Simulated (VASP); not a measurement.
# Ti2O (P-3m1) in VASP: notebook

The runs below take Ti2O through single point, with PBE.

All numbers are computed with VASP 6.6.1; they aren't measurements. Logs are shortened: lines on timing, memory, paths and dates and some standing lists are left out, and cuts for length are marked.

**1. Starting point**

It takes space group P-3m1 (No. 164, trigonal). The conventional cell has a = 2.919 Å, b = 2.919 Å, c = 4.713 Å, α = 90.00°, β = 90.00°, γ = 120.00°. Around Ti (site symmetry 3m) lie 3 O at 2.14 Å. O (site symmetry -3m) is surrounded by 6 Ti at 2.14 Å.

**2. Single point, PBE**

Contents of INCAR:

```
SYSTEM = Ti2O
ADDGRID = .False.
ALGO = Normal
EDIFF = 0.001
ENCUT = 800
GGA = PE
ISIF = 2
ISMEAR = 0
LASPH = .True.
LCHARG = .False.
LREAL = .False.
LWAVE = .False.
NELM = 100
PREC = Accurate
SIGMA = 0.05
```

Contents of KPOINTS:

```
k-points
0
Gamma
  8 8 4
  0 0 0
```

Contents of POSCAR:

```
Ti2O
1.0
    2.9194000000      0.0000000000      0.0000000000
   -1.4597000000      2.5282745638      0.0000000000
    0.0000000000      0.0000000000      4.7130000000
Ti O
2 1
Direct
    0.3122740000      0.6520910000      0.7058380000
    0.6844540000      0.3305170000      0.2873400000
   -0.0178690000     -0.0046390000      0.0063140000
```

Potentials or basis: VASP PAW PBE potentials, release 64 (Ti_sv, O_h).

Run with:

```console
> cat potpaw_PBE.64/Ti_sv/POTCAR potpaw_PBE.64/O_h/POTCAR > POTCAR
> mpirun -np 1 vasp_std > vasp.out
```

OUTCAR:

```text
SYSTEM = Ti2O
   EDIFF = 0.001
   ENCUT = 800
   GGA = PE
   ISIF = 2
   ISMEAR = 0
   LASPH = .True.
   LREAL = .False.
   NELM = 100
   PREC = Accurate

 Found    132 irreducible k-points:

 Following reciprocal coordinates:
            Coordinates               Weight
  0.000000  0.000000  0.000000      1.000000
  0.125000  0.000000  0.000000      2.000000
  0.000000  0.125000  0.000000      2.000000
 -0.125000  0.125000  0.000000      2.000000
  0.250000  0.000000  0.000000      2.000000
  0.000000  0.250000  0.000000      2.000000
   k-points           NKPTS =    132   k-points in BZ     NKDIM =    132   number of bands    NBANDS=     19
   number of dos      NEDOS =    301   number of ions     NIONS =      3
   total plane-waves  NPLWV =  37632
   dimension x,y,z NGX =    28 NGY =   28 NGZ =   48
   dimension x,y,z NGXF=    56 NGYF=   56 NGZF=   96
   ions per type =               2   1
   NGX,Y,Z   is equivalent  to a cutoff of  15.94, 15.94, 16.93 a.u.
   NGXF,Y,Z  is equivalent  to a cutoff of  31.89, 31.89, 33.86 a.u.
 SYSTEM =  Ti2O
   PREC   = accura    normal or accurate (medium, high low for compatibility)
   ISTART =      0    job   : 0-new  1-cont  2-samecut
   ICHARG =      2    charge: 1-file 2-atom 10-const
   ISPIN  =      1    spin polarized calculation?
   LNONCOLLINEAR =      F non collinear calculations
   LSORBIT =      F    spin-orbit coupling
   LASPH  =      T    aspherical Exc in radial PAW
   ENCUT  =  800.0 eV  58.80 Ry    7.67 a.u.   6.73  6.73 10.87*2*pi/ulx,y,z
   NELM   =    100;   NELMIN=  2; NELMDL= -5     # of ELM steps
   EDIFF  = 0.1E-02   stopping-criterion for ELM
   LREAL  =      F    real-space projection
   EDIFFG = 0.1E-01   stopping-criterion for IOM
   NSW    =      0    number of steps for IOM
   IBRION =     -1    ionic relax: 0-MD 1-quasi-New 2-CG
[... 8 lines left out ...]
   EMIN   =  10.00;   EMAX   =-10.00  energy-range for DOS
   EFERMI =   0.00;   METHOD = LEGACY
   ISMEAR =     0;   SIGMA  =   0.05  broadening in eV -4-tet -1-fermi 0-gaus
   EFERMI_NEDOS =   21; number of points for ismear=-14 and -15
   IALGO  =     38    algorithm
[... 12 lines left out ...]
   LRPA    =     F    only Hartree local field effects (RPA)
 non-spin polarized calculation
 Gauss-broadening in eV      SIGMA  =   0.05
  energy-cutoff  :      800.00
  volume of cell :       34.79
 maximum number of plane-waves:      1822
   NGX = 13   NGY = 13   NGZ = 21

 number of electron      30.0000000 magnetization

 Free energy of the ion-electron system (eV)
  ---------------------------------------------------
  ext. energy  EPLUGINS =         0.00000000
  ---------------------------------------------------
  free energy    TOTEN  =       -25.68651519 eV

  energy without entropy =      -25.68568523  energy(sigma->0) =      -25.68610021

 E-fermi :  10.7226     XC(G=0): -12.5050

 val. band max:       10.6919011583   @ k =   0.3750   0.0000   0.5000
 cond. band min:      10.7246702193   @ k =   0.0000   0.3750   0.5000
 fundamental gap:      0.0327690610
 Fermi energy:        10.7225839254

 k-point     1 :       0.0000    0.0000    0.0000
  band No.  band energies     occupation
      1     -46.5519      2.00000
      2     -46.3144      2.00000
      3     -23.3080      2.00000
      4     -22.5110      2.00000
      5     -22.4654      2.00000
      6     -22.3547      2.00000
[... 11 lines left out ...]
     18      11.3610      0.00000
     19      11.4594      0.00000

 k-point     2 :       0.1250    0.0000    0.0000
  band No.  band energies     occupation
      1     -46.5314      2.00000
      2     -46.3113      2.00000
      3     -23.2620      2.00000
      4     -22.6229      2.00000
      5     -22.4998      2.00000
      6     -22.3984      2.00000
[... 11 lines left out ...]
     18      11.5226      0.00000
     19      11.8756      0.00000

 k-point     3 :       0.0000    0.1250    0.0000
  band No.  band energies     occupation
      1     -46.5325      2.00000
      2     -46.3101      2.00000
      3     -23.2644      2.00000
      4     -22.6020      2.00000
      5     -22.5184      2.00000
      6     -22.4109      2.00000
[... 11 lines left out ...]
     18      11.7457      0.00000
     19      11.8079      0.00000

 k-point     4 :      -0.1250    0.1250    0.0000
  band No.  band energies     occupation
      1     -46.5329      2.00000
      2     -46.3097      2.00000
      3     -23.2653      2.00000
      4     -22.5937      2.00000
      5     -22.5271      2.00000
      6     -22.4148      2.00000
[... 11 lines left out ...]
     18      11.7255      0.00000
     19      11.8093      0.00000

 k-point     5 :       0.2500    0.0000    0.0000
  band No.  band energies     occupation
      1     -46.4779      2.00000
      2     -46.3074      2.00000
      3     -23.1511      2.00000
      4     -22.8396      2.00000
      5     -22.5767      2.00000
      6     -22.5702      2.00000
[... 11 lines left out ...]
     18      12.1540      0.00000
     19      12.4123      0.00000

 k-point     6 :       0.0000    0.2500    0.0000
  band No.  band energies     occupation
      1     -46.4828      2.00000
      2     -46.3023      2.00000
      3     -23.1599      2.00000
      4     -22.8235      2.00000
      5     -22.5882      2.00000
      6     -22.5795      2.00000
[... 11 lines left out ...]
     18      12.2867      0.00000
     19      12.4776      0.00000

 [... further k-points ...]
[... 5 lines left out ...]
  --------------------------------------------------------------------------------------
  -------------------------------------------------------------------------------------
  Total        1.7632408      1.5540383      4.2664525      0.1626970      0.1098692      0.0389684
  in kB       81.2095156     71.5742877    196.4998484      7.4933292      5.0602437      1.7947662
  external PRESSURE =     116.4278839 kB  Pullay stress =       0.0000000 kB

 VOLUME and BASIS-vectors are now :
 -----------------------------------------------------------------------------
  energy-cutoff  :      800.00
  volume of cell :       34.79
      direct lattice vectors                 reciprocal lattice vectors
     2.919400000  0.000000000  0.000000000     0.342536138  0.197763331  0.000000000
    -1.459700000  2.528274564  0.000000000     0.000000000  0.395526662  0.000000000
     0.000000000  0.000000000  4.713000000     0.000000000  0.000000000  0.212179079

 POSITION                                       TOTAL-FORCE (eV/Angst)
 -----------------------------------------------------------------------------------
     -0.04020      1.64867      3.32661         0.179621      0.154199      2.783750
      1.51574      0.83564      1.35423        -0.534845     -0.046801     -2.219547
      1.41430      2.51655      0.02976         0.355224     -0.107398     -0.564203
 -----------------------------------------------------------------------------------
    total drift:                               -0.000879      0.002390     -0.029862

  FREE ENERGIE OF THE ION-ELECTRON SYSTEM (eV)
  ---------------------------------------------------
  free  energy   TOTEN  =       -25.6865151925 eV

  energy  without entropy=      -25.6856852297  energy(sigma->0) =      -25.68610021
```

It took 62 s on 1 thread of Intel Xeon Platinum 8559C (Emerald Rapids), shared host; peak memory 0.29 GiB.

These settings aren't checked as converged: the numbers below hold their error.

What came out:

| Property | Result |
| --- | --- |
| Free energy | -25.6865 eV |
| Largest force | 2.794 eV/Å |
| Band gap on the k mesh | none (metal or under the smearing width) |

Caveat: the cutoff is under 1.25 times the usual one of these potentials, so pressure, stress and relaxed cells hold a basis-set (Pulay) error; semilocal functionals often make such compounds metallic where correlation or magnetic order opens a gap, which also shifts bond lengths.

**3. Single point, PBE**

Edit INCAR of step 2 so:

```diff
@@ -3,3 +3,3 @@
 ALGO = Normal
-EDIFF = 0.001
+EDIFF = 1E-4
 ENCUT = 800
```

KPOINTS is that of step 2.

Contents of POSCAR:

```
Ti2O
1.0
    2.9194000000      0.0000000000      0.0000000000
   -1.4597000000      2.5282745638      0.0000000000
    0.0000000000      0.0000000000      4.7130000000
Ti O
2 1
Direct
    0.3333333333      0.6666666667      0.7212600000
    0.6666666667      0.3333333333      0.2787400000
    0.0000000000      0.0000000000      0.0000000000
```

Potentials or basis: VASP PAW PBE potentials, release 64 (Ti_sv, O_h).

Run with:

```console
> cat potpaw_PBE.64/Ti_sv/POTCAR potpaw_PBE.64/O_h/POTCAR > POTCAR
> mpirun -np 1 vasp_std > vasp.out
```

OUTCAR:

```text
SYSTEM = Ti2O
   EDIFF = 1E-4
   ENCUT = 800
   GGA = PE
   ISIF = 2
   ISMEAR = 0
   LASPH = .True.
   LREAL = .False.
   NELM = 100
   PREC = Accurate

 Found     35 irreducible k-points:

 Following reciprocal coordinates:
            Coordinates               Weight
  0.000000  0.000000  0.000000      1.000000
  0.125000  0.000000  0.000000      6.000000
  0.250000  0.000000  0.000000      6.000000
[... 212 lines left out ...]
------------------------ aborting loop because EDIFF is reached ----------------------------------------

  FORCE on cell =-STRESS in cart. coord.  units (eV):
  Direction    XX          YY          ZZ          XY          YZ          ZX
  --------------------------------------------------------------------------------------
  -------------------------------------------------------------------------------------
  Total        1.9016525      1.9016525      3.0854749     -0.0000000      0.0000000     -0.0000000
  in kB       87.5843398     87.5843398    142.1076063     -0.0000000      0.0000000     -0.0000000
  external PRESSURE =     105.7587620 kB  Pullay stress =       0.0000000 kB

 VOLUME and BASIS-vectors are now :
 -----------------------------------------------------------------------------
  energy-cutoff  :      800.00
  volume of cell :       34.79
      direct lattice vectors                 reciprocal lattice vectors
     2.919400000  0.000000000  0.000000000     0.342536138  0.197763331  0.000000000
    -1.459700000  2.528274564  0.000000000     0.000000000  0.395526662  0.000000000
     0.000000000  0.000000000  4.713000000     0.000000000  0.000000000  0.212179079

 POSITION                                       TOTAL-FORCE (eV/Angst)
 -----------------------------------------------------------------------------------
     -0.00000      1.68552      3.39930        -0.000000      0.000000      1.072881
      1.45970      0.84276      1.31370         0.000000     -0.000000     -1.072881
      0.00000      0.00000      0.00000         0.000000      0.000000      0.000000
 -----------------------------------------------------------------------------------
    total drift:                                0.000000     -0.000000     -0.000000

  FREE ENERGIE OF THE ION-ELECTRON SYSTEM (eV)
  ---------------------------------------------------
  free  energy   TOTEN  =       -25.9263580570 eV

  energy  without entropy=      -25.9246014983  energy(sigma->0) =      -25.92547978
```

Wall time 20 s (1 thread of Intel Xeon Platinum 8559C (Emerald Rapids), shared host); peak memory 0.2 GiB.

These settings aren't checked as converged: the numbers below hold their error.

What came out:

```
Free energy            : -25.9264 eV
Largest force          : 1.073 eV/Å
Band gap on the k mesh : none (metal or under the smearing width)
```

Caveat: the cutoff is under 1.25 times the usual one of these potentials, so pressure, stress and relaxed cells hold a basis-set (Pulay) error; semilocal functionals often make such compounds metallic where correlation or magnetic order opens a gap, which also shifts bond lengths; forces of over 1 eV/Å show positions far from the minimum, so gaps and moduli don't describe the material at rest.

**4. Single point, PBE**

INCAR is that of step 3.

KPOINTS is that of step 3.

Contents of POSCAR:

```
Ti2O
1.0
    2.9194000000      0.0000000000      0.0000000000
   -1.4597000000      2.5282745638      0.0000000000
    0.0000000000      0.0000000000      4.7130000000
Ti O
2 1
Direct
    0.3122740000      0.6520910000      0.7058380000
    0.6844540000      0.3305170000      0.2873400000
   -0.0178690000     -0.0046390000      0.0063140000
```

Potentials or basis: VASP PAW PBE potentials, release 64 (Ti_sv, O_h).

Run with:

```console
> cat potpaw_PBE.64/Ti_sv/POTCAR potpaw_PBE.64/O_h/POTCAR > POTCAR
> mpirun -np 1 vasp_std > vasp.out
```

OUTCAR:

```text
SYSTEM = Ti2O
   EDIFF = 1E-4
   ENCUT = 800
   GGA = PE
   ISIF = 2
   ISMEAR = 0
   LASPH = .True.
   LREAL = .False.
   NELM = 100
   PREC = Accurate

 Found    132 irreducible k-points:

 Following reciprocal coordinates:
            Coordinates               Weight
  0.000000  0.000000  0.000000      1.000000
  0.125000  0.000000  0.000000      2.000000
  0.000000  0.125000  0.000000      2.000000
 -0.125000  0.125000  0.000000      2.000000
  0.250000  0.000000  0.000000      2.000000
  0.000000  0.250000  0.000000      2.000000
   k-points           NKPTS =    132   k-points in BZ     NKDIM =    132   number of bands    NBANDS=     19
   number of dos      NEDOS =    301   number of ions     NIONS =      3
   total plane-waves  NPLWV =  37632
   dimension x,y,z NGX =    28 NGY =   28 NGZ =   48
   dimension x,y,z NGXF=    56 NGYF=   56 NGZF=   96
   ions per type =               2   1
   NGX,Y,Z   is equivalent  to a cutoff of  15.94, 15.94, 16.93 a.u.
   NGXF,Y,Z  is equivalent  to a cutoff of  31.89, 31.89, 33.86 a.u.
 SYSTEM =  Ti2O
   PREC   = accura    normal or accurate (medium, high low for compatibility)
   ISTART =      0    job   : 0-new  1-cont  2-samecut
   ICHARG =      2    charge: 1-file 2-atom 10-const
   ISPIN  =      1    spin polarized calculation?
   LNONCOLLINEAR =      F non collinear calculations
   LSORBIT =      F    spin-orbit coupling
   LASPH  =      T    aspherical Exc in radial PAW
   ENCUT  =  800.0 eV  58.80 Ry    7.67 a.u.   6.73  6.73 10.87*2*pi/ulx,y,z
   NELM   =    100;   NELMIN=  2; NELMDL= -5     # of ELM steps
   EDIFF  = 0.1E-03   stopping-criterion for ELM
   LREAL  =      F    real-space projection
   EDIFFG = 0.1E-02   stopping-criterion for IOM
   NSW    =      0    number of steps for IOM
   IBRION =     -1    ionic relax: 0-MD 1-quasi-New 2-CG
[... 8 lines left out ...]
   EMIN   =  10.00;   EMAX   =-10.00  energy-range for DOS
   EFERMI =   0.00;   METHOD = LEGACY
   ISMEAR =     0;   SIGMA  =   0.05  broadening in eV -4-tet -1-fermi 0-gaus
   EFERMI_NEDOS =   21; number of points for ismear=-14 and -15
   IALGO  =     38    algorithm
[... 12 lines left out ...]
   LRPA    =     F    only Hartree local field effects (RPA)
 non-spin polarized calculation
 Gauss-broadening in eV      SIGMA  =   0.05
  energy-cutoff  :      800.00
  volume of cell :       34.79
 maximum number of plane-waves:      1822
   NGX = 13   NGY = 13   NGZ = 21

 number of electron      30.0000000 magnetization

 Free energy of the ion-electron system (eV)
  ---------------------------------------------------
  ext. energy  EPLUGINS =         0.00000000
  ---------------------------------------------------
  free energy    TOTEN  =       -25.68655562 eV

  energy without entropy =      -25.68572706  energy(sigma->0) =      -25.68614134

 E-fermi :  10.7233     XC(G=0): -12.5043

 val. band max:       10.6926443577   @ k =   0.3750   0.0000   0.5000
 cond. band min:      10.7252777297   @ k =   0.0000   0.3750   0.5000
 fundamental gap:      0.0326333720
 Fermi energy:        10.7232903420

 k-point     1 :       0.0000    0.0000    0.0000
  band No.  band energies     occupation
      1     -46.5507      2.00000
      2     -46.3131      2.00000
      3     -23.3063      2.00000
      4     -22.5095      2.00000
      5     -22.4638      2.00000
      6     -22.3529      2.00000
[... 11 lines left out ...]
     18      11.3619      0.00000
     19      11.4603      0.00000

 k-point     2 :       0.1250    0.0000    0.0000
  band No.  band energies     occupation
      1     -46.5301      2.00000
      2     -46.3100      2.00000
      3     -23.2603      2.00000
      4     -22.6214      2.00000
      5     -22.4982      2.00000
      6     -22.3967      2.00000
[... 11 lines left out ...]
     18      11.5236      0.00000
     19      11.8766      0.00000

 k-point     3 :       0.0000    0.1250    0.0000
  band No.  band energies     occupation
      1     -46.5312      2.00000
      2     -46.3089      2.00000
      3     -23.2627      2.00000
      4     -22.6005      2.00000
      5     -22.5168      2.00000
      6     -22.4091      2.00000
[... 11 lines left out ...]
     18      11.7469      0.00000
     19      11.8089      0.00000

 k-point     4 :      -0.1250    0.1250    0.0000
  band No.  band energies     occupation
      1     -46.5316      2.00000
      2     -46.3084      2.00000
      3     -23.2635      2.00000
      4     -22.5922      2.00000
      5     -22.5255      2.00000
      6     -22.4131      2.00000
[... 11 lines left out ...]
     18      11.7267      0.00000
     19      11.8103      0.00000

 k-point     5 :       0.2500    0.0000    0.0000
  band No.  band energies     occupation
      1     -46.4766      2.00000
      2     -46.3062      2.00000
      3     -23.1494      2.00000
      4     -22.8381      2.00000
      5     -22.5751      2.00000
      6     -22.5685      2.00000
[... 11 lines left out ...]
     18      12.1550      0.00000
     19      12.4139      0.00000

 k-point     6 :       0.0000    0.2500    0.0000
  band No.  band energies     occupation
      1     -46.4815      2.00000
      2     -46.3011      2.00000
      3     -23.1582      2.00000
      4     -22.8220      2.00000
      5     -22.5869      2.00000
      6     -22.5776      2.00000
[... 11 lines left out ...]
     18      12.2877      0.00000
     19      12.4790      0.00000

 [... further k-points ...]
[... 5 lines left out ...]
  --------------------------------------------------------------------------------------
  -------------------------------------------------------------------------------------
  Total        1.8188998      1.6105994      4.2687930      0.1611492      0.1104968      0.0409593
  in kB       83.7730040     74.1793191    196.6076427      7.4220437      5.0891481      1.8864627
  external PRESSURE =     118.1866553 kB  Pullay stress =       0.0000000 kB

 VOLUME and BASIS-vectors are now :
 -----------------------------------------------------------------------------
  energy-cutoff  :      800.00
  volume of cell :       34.79
      direct lattice vectors                 reciprocal lattice vectors
     2.919400000  0.000000000  0.000000000     0.342536138  0.197763331  0.000000000
    -1.459700000  2.528274564  0.000000000     0.000000000  0.395526662  0.000000000
     0.000000000  0.000000000  4.713000000     0.000000000  0.000000000  0.212179079

 POSITION                                       TOTAL-FORCE (eV/Angst)
 -----------------------------------------------------------------------------------
     -0.04020      1.64867      3.32661         0.179275      0.154497      2.805048
      1.51574      0.83564      1.35423        -0.535524     -0.046993     -2.230552
      1.41430      2.51655      0.02976         0.356249     -0.107504     -0.574496
 -----------------------------------------------------------------------------------
    total drift:                               -0.000340      0.000718      0.002306

  FREE ENERGIE OF THE ION-ELECTRON SYSTEM (eV)
  ---------------------------------------------------
  free  energy   TOTEN  =       -25.6865556166 eV

  energy  without entropy=      -25.6857270592  energy(sigma->0) =      -25.68614134
```

Run time: 76 s. Hardware: 1 thread of Intel Xeon Platinum 8559C (Emerald Rapids), shared host; peak memory 0.29 GiB.

These settings aren't checked as converged: the numbers below hold their error.

Results:

- Free energy: -25.6866 eV
- Largest force: 2.815 eV/Å
- Band gap on the k mesh: none (metal or under the smearing width)

Caveat: the cutoff is under 1.25 times the usual one of these potentials, so pressure, stress and relaxed cells hold a basis-set (Pulay) error; semilocal functionals often make such compounds metallic where correlation or magnetic order opens a gap, which also shifts bond lengths.

**5. For comparison**

An earlier run on the cell as given: functional PBE; potentials or basis VASP PAW PBE potentials, release 64 (Ti_sv, O); cutoff 520 eV; k mesh 10 × 10 × 6; occupations fermi-dirac, width 0.05 eV; no spin polarisation.

* Pressure: 12.1 GPa
* Largest force: 1.061 eV/Å
* Band gap on the k mesh: none (metal or under the smearing width)
